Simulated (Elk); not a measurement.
# CrPdO2 (R-3m): Kerr rotation and ellipticity

```
Cr Pd O
1.0
     1.47206    0.84989    6.01940
    -1.47206    0.84989    6.01940
     0.00000   -1.69978    6.01940
Cr Pd O
1 1 2
Direct
  0.50000 0.50000 0.50000
  0.00000 0.00000 0.00000
  0.88867 0.88867 0.88867
  0.11133 0.11133 0.11133
```

The source of the geometry is a structure from the Materials Project; atoms and cell stay fixed.

Settings: PBE, 9×9×9 k mesh, Fermi–Dirac smearing of 0.05 eV. Elk is version 11.2.3 with local patches, all-electron APW+lo. Site moments are integrated in spheres about the atoms. Seed fields start moments on Cr1↑.

Spin–orbit coupling is on, with moments along z. The ground state is converged again, to looser thresholds, on a 13×13×13 mesh, where the moments are read and the optical conductivity of independent particles is summed with a Lorentzian width of 0.4 eV and a Drude term of the same width. θ + iε = −σxy/(σxx √(1 + 4πiσxx/ω)) for light along z, polarised along x, and the spin magnetisation along +z, which has the majority spins' angular momentum along −z.

Site moments (μB): Cr1 2.48, Pd2 0.05, O3 0.00, O4 0.00. Cell moment 2.90 μB. Orbital moments in the spheres (μB, signed like the spin moments): Cr1 -0.026, Pd2 +0.004, O3 +0.001, O4 +0.001.

Question: Where is the Kerr rotation largest under 7 eV, and what does the spectrum look like?

Answer: -0.69° at 2.6 eV.
```json
{"ħω (eV)": "0.40", "rotation θ (°)": "+0.058", "ellipticity ε (°)": "-0.059", "Re σxx (10¹⁵ s⁻¹)": "3.05", "ω Im σxy (10³⁰ s⁻²)": "-0.016"}
{"ħω (eV)": "0.60", "rotation θ (°)": "+0.113", "ellipticity ε (°)": "-0.062", "Re σxx (10¹⁵ s⁻¹)": "2.41", "ω Im σxy (10³⁰ s⁻²)": "-0.028"}
{"ħω (eV)": "0.80", "rotation θ (°)": "+0.188", "ellipticity ε (°)": "-0.030", "Re σxx (10¹⁵ s⁻¹)": "2.10", "ω Im σxy (10³⁰ s⁻²)": "-0.042"}
{"ħω (eV)": "1.00", "rotation θ (°)": "+0.224", "ellipticity ε (°)": "+0.096", "Re σxx (10¹⁵ s⁻¹)": "1.95", "ω Im σxy (10³⁰ s⁻²)": "-0.054"}
{"ħω (eV)": "1.20", "rotation θ (°)": "+0.131", "ellipticity ε (°)": "+0.169", "Re σxx (10¹⁵ s⁻¹)": "1.89", "ω Im σxy (10³⁰ s⁻²)": "-0.044"}
{"ħω (eV)": "1.40", "rotation θ (°)": "+0.111", "ellipticity ε (°)": "+0.149", "Re σxx (10¹⁵ s⁻¹)": "1.90", "ω Im σxy (10³⁰ s⁻²)": "-0.043"}
{"ħω (eV)": "1.60", "rotation θ (°)": "+0.124", "ellipticity ε (°)": "+0.214", "Re σxx (10¹⁵ s⁻¹)": "1.98", "ω Im σxy (10³⁰ s⁻²)": "-0.066"}
{"ħω (eV)": "1.80", "rotation θ (°)": "+0.072", "ellipticity ε (°)": "+0.303", "Re σxx (10¹⁵ s⁻¹)": "2.11", "ω Im σxy (10³⁰ s⁻²)": "-0.092"}
{"ħω (eV)": "2.00", "rotation θ (°)": "-0.034", "ellipticity ε (°)": "+0.396", "Re σxx (10¹⁵ s⁻¹)": "2.21", "ω Im σxy (10³⁰ s⁻²)": "-0.112"}
{"ħω (eV)": "2.20", "rotation θ (°)": "-0.258", "ellipticity ε (°)": "+0.451", "Re σxx (10¹⁵ s⁻¹)": "2.26", "ω Im σxy (10³⁰ s⁻²)": "-0.095"}
{"ħω (eV)": "2.39", "rotation θ (°)": "-0.556", "ellipticity ε (°)": "+0.302", "Re σxx (10¹⁵ s⁻¹)": "2.31", "ω Im σxy (10³⁰ s⁻²)": "+0.012"}
{"ħω (eV)": "2.59", "rotation θ (°)": "-0.692", "ellipticity ε (°)": "-0.072", "Re σxx (10¹⁵ s⁻¹)": "2.39", "ω Im σxy (10³⁰ s⁻²)": "+0.190"}
{"ħω (eV)": "2.79", "rotation θ (°)": "-0.530", "ellipticity ε (°)": "-0.465", "Re σxx (10¹⁵ s⁻¹)": "2.45", "ω Im σxy (10³⁰ s⁻²)": "+0.336"}
{"ħω (eV)": "2.99", "rotation θ (°)": "-0.159", "ellipticity ε (°)": "-0.646", "Re σxx (10¹⁵ s⁻¹)": "2.47", "ω Im σxy (10³⁰ s⁻²)": "+0.332"}
{"ħω (eV)": "3.19", "rotation θ (°)": "+0.202", "ellipticity ε (°)": "-0.563", "Re σxx (10¹⁵ s⁻¹)": "2.46", "ω Im σxy (10³⁰ s⁻²)": "+0.208"}
{"ħω (eV)": "3.39", "rotation θ (°)": "+0.413", "ellipticity ε (°)": "-0.317", "Re σxx (10¹⁵ s⁻¹)": "2.47", "ω Im σxy (10³⁰ s⁻²)": "+0.049"}
{"ħω (eV)": "3.59", "rotation θ (°)": "+0.423", "ellipticity ε (°)": "-0.034", "Re σxx (10¹⁵ s⁻¹)": "2.53", "ω Im σxy (10³⁰ s⁻²)": "-0.091"}
{"ħω (eV)": "3.79", "rotation θ (°)": "+0.277", "ellipticity ε (°)": "+0.126", "Re σxx (10¹⁵ s⁻¹)": "2.65", "ω Im σxy (10³⁰ s⁻²)": "-0.155"}
{"ħω (eV)": "3.99", "rotation θ (°)": "+0.142", "ellipticity ε (°)": "+0.138", "Re σxx (10¹⁵ s⁻¹)": "2.80", "ω Im σxy (10³⁰ s⁻²)": "-0.139"}
{"ħω (eV)": "4.19", "rotation θ (°)": "+0.081", "ellipticity ε (°)": "+0.082", "Re σxx (10¹⁵ s⁻¹)": "2.91", "ω Im σxy (10³⁰ s⁻²)": "-0.088"}
{"ħω (eV)": "4.39", "rotation θ (°)": "+0.118", "ellipticity ε (°)": "+0.028", "Re σxx (10¹⁵ s⁻¹)": "2.93", "ω Im σxy (10³⁰ s⁻²)": "-0.071"}
{"ħω (eV)": "4.59", "rotation θ (°)": "+0.203", "ellipticity ε (°)": "+0.076", "Re σxx (10¹⁵ s⁻¹)": "2.87", "ω Im σxy (10³⁰ s⁻²)": "-0.142"}
{"ħω (eV)": "4.79", "rotation θ (°)": "+0.201", "ellipticity ε (°)": "+0.207", "Re σxx (10¹⁵ s⁻¹)": "2.83", "ω Im σxy (10³⁰ s⁻²)": "-0.230"}
{"ħω (eV)": "4.99", "rotation θ (°)": "+0.100", "ellipticity ε (°)": "+0.293", "Re σxx (10¹⁵ s⁻¹)": "2.86", "ω Im σxy (10³⁰ s⁻²)": "-0.256"}
{"ħω (eV)": "5.19", "rotation θ (°)": "-0.012", "ellipticity ε (°)": "+0.294", "Re σxx (10¹⁵ s⁻¹)": "2.93", "ω Im σxy (10³⁰ s⁻²)": "-0.223"}
{"ħω (eV)": "5.39", "rotation θ (°)": "-0.074", "ellipticity ε (°)": "+0.256", "Re σxx (10¹⁵ s⁻¹)": "3.02", "ω Im σxy (10³⁰ s⁻²)": "-0.175"}
{"ħω (eV)": "5.59", "rotation θ (°)": "-0.108", "ellipticity ε (°)": "+0.243", "Re σxx (10¹⁵ s⁻¹)": "3.09", "ω Im σxy (10³⁰ s⁻²)": "-0.148"}
{"ħω (eV)": "5.79", "rotation θ (°)": "-0.176", "ellipticity ε (°)": "+0.234", "Re σxx (10¹⁵ s⁻¹)": "3.12", "ω Im σxy (10³⁰ s⁻²)": "-0.099"}
{"ħω (eV)": "5.99", "rotation θ (°)": "-0.251", "ellipticity ε (°)": "+0.169", "Re σxx (10¹⁵ s⁻¹)": "3.11", "ω Im σxy (10³⁰ s⁻²)": "+0.005"}
{"ħω (eV)": "6.19", "rotation θ (°)": "-0.275", "ellipticity ε (°)": "+0.069", "Re σxx (10¹⁵ s⁻¹)": "3.11", "ω Im σxy (10³⁰ s⁻²)": "+0.101"}
{"ħω (eV)": "6.39", "rotation θ (°)": "-0.243", "ellipticity ε (°)": "-0.020", "Re σxx (10¹⁵ s⁻¹)": "3.19", "ω Im σxy (10³⁰ s⁻²)": "+0.166"}
{"ħω (eV)": "6.59", "rotation θ (°)": "-0.178", "ellipticity ε (°)": "-0.066", "Re σxx (10¹⁵ s⁻¹)": "3.36", "ω Im σxy (10³⁰ s⁻²)": "+0.188"}
{"ħω (eV)": "6.78", "rotation θ (°)": "-0.122", "ellipticity ε (°)": "-0.068", "Re σxx (10¹⁵ s⁻¹)": "3.55", "ω Im σxy (10³⁰ s⁻²)": "+0.171"}
{"ħω (eV)": "6.98", "rotation θ (°)": "-0.089", "ellipticity ε (°)": "-0.052", "Re σxx (10¹⁵ s⁻¹)": "3.70", "ω Im σxy (10³⁰ s⁻²)": "+0.142"}
```

Elk makes no search for lower states. An unnamed-code run of the same cell ends with similar spin moments, but no second code checked the orbital moments or the optical spectrum, which moves with the basis, the empty states and the mesh. These are results for the start and cell typed. The real compound can order otherwise, in a larger cell, or not at all, since semilocal functionals at zero temperature often overstate magnetism.

Cost: the Elk run behind this (4 atoms in its input) needed 33 min of wall time on 2 threads of Arm Neoverse V2. Command: `OMP_NUM_THREADS=2 elk`. The host was shared with other jobs.
